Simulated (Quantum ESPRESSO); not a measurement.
NbC (Niobocarbide):

```
Nb C
1.0
     0.00000    2.23455    2.23455
     2.23455    0.00000    2.23455
     2.23455    2.23455    0.00000
Nb C
1 1
Direct
  0.00000 0.00000 0.00000
  0.50000 0.50000 0.50000
```

Base run:

```yaml
Program: Quantum ESPRESSO 7.5
Functional: SCAN
Potentials_or_basis: SG15 PBE 1.2
Cutoff: 1197 eV
Density_cutoff: 4789 eV
k_mesh: 8 × 8 × 8
Occupations: fermi-dirac, width 0.05 eV
Spin: no spin polarisation
```

Its results: band gap on the k mesh none (metal or under the smearing width); pressure 1.6 GPa.

**Question.** After a change of settings the same cell gave: band gap on the k mesh none (metal or under the smearing width); pressure 2.3 GPa. Which change was it?
A. functional from SCAN to EV93PW91; k mesh from 8 × 8 × 8 to 10 × 10 × 10
B. functional from SCAN to TPSS
C. functional from SCAN to r2SCAN
D. functional from SCAN to LDA; k mesh from 8 × 8 × 8 to 10 × 10 × 10

**Answer.** C.

Caveats: the potentials were made for another functional, which shifts forces and pressure.

Runs at the PBE level aren't shown here.

Time and hardware: 9 timed runs behind this (inputs of 2 atoms) took 36 s to 6.1 min of wall time each (median 44 s), on one thread of Arm Neoverse V2. For example: LDA band structure, 36 s; r2SCAN band structure, 6.1 min. The times give a sense of scale, and aren't a controlled comparison. The hosts were shared with other jobs.
